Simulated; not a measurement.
## SnS: single point with PBE

The system is SnS.

```
CELL_PARAMETERS angstrom
2.07400 -5.74000 0.00000
2.07400 5.74000 0.00000
0.00000 0.00000 4.17700
ATOMIC_POSITIONS crystal
Sn 0.12000 0.88000 0.75000
Sn 0.88000 0.12000 0.25000
S 0.34900 0.65100 0.75000
S 0.65100 0.34900 0.25000
```

Measurements of this composition are mostly on another form, of space group No. 62.

| Property | Result |
| --- | --- |
| Program | unnamed code |
| Task | single point |
| Functional | PBE |
| Potentials or basis | built-in PAW |
| Cutoff | 420 eV (not typed: the program's choice for these potentials) |
| k mesh | 7 × 7 × 7 |
| Occupations | gaussian, width 0.024 eV |
| Spin | no spin polarisation |

```yaml
Pressure: -1.4 GPa
Largest_force: 0.427 eV/Å
Band_gap_on_the_k_mesh: 0.85 eV, indirect (least direct gap 0.98 eV)
```

Forces in eV/Å, atoms in the order of the input:
```
Sn   0.000 -0.427  0.000
Sn   0.000  0.427  0.000
S    0.000  0.036  0.000
S    0.000 -0.036  0.000
```

Stress tensor (GPa, compression positive):
```
-1.88  0.00  0.00
 0.00 -0.33  0.00
 0.00  0.00 -1.88
```

Levels at points of the mesh, in eV from the valence-band top:
```csv
k point,band 17,band 18,band 19,band 20,band 21,band 22,band 23,band 24
"(0.00, 0.00, 0.00)",-3.01,-2.17,-1.70,-0.54,3.86,3.91,4.08,4.39
```

Run time: 6.8 s on 2 threads of Intel(R) Xeon(R) Processor @ 2.70GHz (shared host), peak memory 0.48 GiB.

Caveat: odd divisions of the mesh miss points on the zone boundary, where band edges often lie, so the gap on the mesh can be too wide; spin-orbit coupling is left out, which moves the levels of the heavy elements; the cell was measured hot, at 905 K. A k mesh can miss the band edges.
